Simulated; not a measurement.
**Does relaxation matter for the field gradients of VGaTe2O8?**

Start: a measured structure from the Crystallography Open Database (COD), atoms as given.

```cif
data_VGaTe2O8
_symmetry_space_group_name_H-M 'P2_1/c'
_symmetry_Int_Tables_number 14
_cell_length_a 7.9198
_cell_length_b 4.9169
_cell_length_c 17.7590
_cell_angle_alpha 90.000
_cell_angle_beta 112.605
_cell_angle_gamma 90.000
loop_
_atom_site_label
_atom_site_type_symbol
_atom_site_symmetry_multiplicity
_atom_site_Wyckoff_symbol
_atom_site_fract_x
_atom_site_fract_y
_atom_site_fract_z
V V 4 e 0.7253 0.7198 0.0716
Ga Ga 4 e 0.0152 0.2438 0.1755
Te9 Te 4 e 0.3338 0.7614 0.2793
Te13 Te 4 e 0.2064 0.6608 0.0691
O17 O 4 e 0.2424 0.0681 0.2143
O21 O 4 e 0.0323 0.4154 0.0770
O25 O 4 e 0.7735 0.4309 0.1391
O29 O 4 e 0.8958 0.0717 0.2494
O33 O 4 e 0.9035 0.9385 0.0980
O37 O 4 e 0.3691 0.6012 0.1788
O41 O 4 e 0.3354 0.3980 0.0331
O45 O 4 e 0.5554 0.8767 0.0811
```

One atom of each set is listed.

All values are calculated (DFT, PBE, plane waves and PAW, scalar-relativistic, 420 eV cutoff, Γ-centred 3×4×2 k-points, Fermi–Dirac smearing 0.02 eV), not measured.

The largest force at the start is 1.2 eV/Å. Relaxing the ions at fixed cell moves them by 0.097 Å at most (atom 20, O) and 0.066 Å rms.

| site | moved (Å) | first shell before | first shell after | V_zz before (10²¹ V/m²) | η before |
| --- | --- | --- | --- | --- | --- |
| V | 0.051 | 4 O at 1.62–1.83 Å | 4 O at 1.63–1.81 Å | 3.01 | 0.60 |
| Ga | 0.054 | 6 O at 1.87–2.07 Å | 6 O at 1.90–2.07 Å | -4.89 | 0.31 |
| Te9 | 0.066 | 4 O at 1.87–2.11 Å | 4 O at 1.90–2.15 Å; also 1 O at 2.67 Å | -50.4 | 0.37 |
| Te13 | 0.019 | 3 O at 1.88–1.90 Å | 3 O at 1.91–1.94 Å | -48.2 | 0.02 |
| O17 | 0.097 | 1 Te at 1.87 Å, 1 Ga at 1.87 Å, angle 134° | 1 Te at 1.90 Å, 1 Ga at 1.90 Å, angle 132° | 12.53 | 0.39 |
| O21 | 0.080 | 1 Te at 1.88 Å, 1 Ga at 1.99 Å, angle 130° | 1 Te at 1.91 Å, 1 Ga at 2.02 Å, angle 129°; also 1 Te at 2.53 Å | 10.44 | 0.68 |
| O29 | 0.070 | 1 Te at 1.93 Å, 2 Ga at 2.04–2.07 Å | 1 Te at 1.96 Å, 2 Ga at 2.04–2.07 Å | -10.61 | 0.81 |
| O37 | 0.093 | 2 Te at 1.90–2.07 Å, angle 124° | 2 Te at 1.94–2.08 Å, angle 122° | 10.73 | 0.74 |
| O41 | 0.068 | 1 V at 1.83 Å, 1 Te at 1.90 Å, angle 126° | 1 V at 1.81 Å, 1 Te at 1.94 Å, angle 126° | 10.00 | 0.29 |
| O45 | 0.070 | 1 V at 1.62 Å | 1 V at 1.63 Å | -1.77 | 0.53 |

Problem. What are V_zz and η after the relaxation?

Solution. 

```
site  V_zz after  η after  change of V_zz
   V        2.93     0.67           -0.08
  Ga       -4.09     0.58           +0.80
 Te9       -47.4     0.34           +3.07
Te13       -45.9     0.04           +2.29
 O17       12.33     0.44           -0.20
 O21       10.63     0.76           +0.19
 O29      -10.92     0.74           -0.31
 O37       10.73     0.84            0.00
 O41       10.25     0.28           +0.25
 O45       -1.56     0.25           +0.21
```

The largest change of V_zz is on Te9, from -50.4 to -47.4. In per cent, |V_zz| changes by -3 on V, -16 on Ga, -6 to -5 on Te, -11 to +3 on O (all sites that start above 0.5). Where |V_zz| stays above 0.1, η moves most on O45, from 0.53 to 0.25. The table leaves out 2 of the 12 sites, with |V_zz| up to 5.32; their tensors move by 0.46 at most along any direction. The statements above cover all sites.

Without spin–orbit coupling the gradients at and beside Te can be off by some per cent, at some sites by more.

Time and hardware: of two timed runs behind this (inputs of 48 atoms), the shorter took 1.7 min of wall time and the longer 7.2 min, on 4 threads of Arm Neoverse V1. Launch command: `dft run input.yaml --threads 4 --pin off --max-ram 8192MiB --backend cpu --events-out ev --progress --plain --runs-dir out`. The hosts were shared with other jobs. The program was a development build.
